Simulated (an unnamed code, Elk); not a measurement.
HfN: a sweep of one setting

```yaml
crystal:
  lattice:
    - [0.00000, 2.25586, 2.25586]
    - [2.25586, 0.00000, 2.25586]
    - [2.25586, 2.25586, 0.00000]
  atoms:
    - { symbol: Hf, position: [0.00000, 0.00000, 0.00000] }
    - { symbol: N, position: [0.50000, 0.50000, 0.50000] }
```

Atoms are numbered in the order listed.

Structure from Materials Project entry mp-2828 (possibly hypothetical), not relaxed further.

Spin polarisation is left out, and whether a magnetic state lies lower isn't shown here.

Spin–orbit coupling is left out, though it moves levels of the heavy atoms by tenths of an eV or more.

Sphere radii of the base run: Hf 2.38, N 1.53 bohr.

All numbers below come from DFT, PBE, all-electron APW+lo, Dirac cores, scalar-relativistic bands in Elk 11.2.3 with local patches.

Sampling and basis: a Γ-centred 13×13×13 k mesh, Fermi–Dirac smearing of 0.0816 eV, R·Kmax = 8 on the mean sphere radius, lmax = 10, no spin polarisation; the unnamed code's LAPW agrees with Elk's plain run of this crystal in finding no gap (where the two part, Elk's levels and gaps are left out). One setting is then changed at a time.

```json
{"nrmtscf": "2.0 (base)", "free energy less the base's (meV/atom)": "0.0", "Hf1 1s below the Fermi level (eV)": "65197.98", "charge in the sphere of Hf1 (e)": "69.538", "loops": "20", "basis size at Γ": "211"}
{"nrmtscf": "0.5", "free energy less the base's (meV/atom)": "6.2", "Hf1 1s below the Fermi level (eV)": "65198.03", "charge in the sphere of Hf1 (e)": "69.514", "loops": "19", "basis size at Γ": "211"}
{"nrmtscf": "1.5", "free energy less the base's (meV/atom)": "0.0", "Hf1 1s below the Fermi level (eV)": "65197.98", "charge in the sphere of Hf1 (e)": "69.538", "loops": "20", "basis size at Γ": "211"}
{"nrmtscf": "3.0", "free energy less the base's (meV/atom)": "0.0", "Hf1 1s below the Fermi level (eV)": "65197.98", "charge in the sphere of Hf1 (e)": "69.538", "loops": "20", "basis size at Γ": "211"}
```

Wall time of the runs with 2 atoms in the input: unnamed code, 46 s. They ran on one thread of Arm Neoverse N1 (where recorded). Some hosts were shared with other jobs. The unnamed code was a development build.
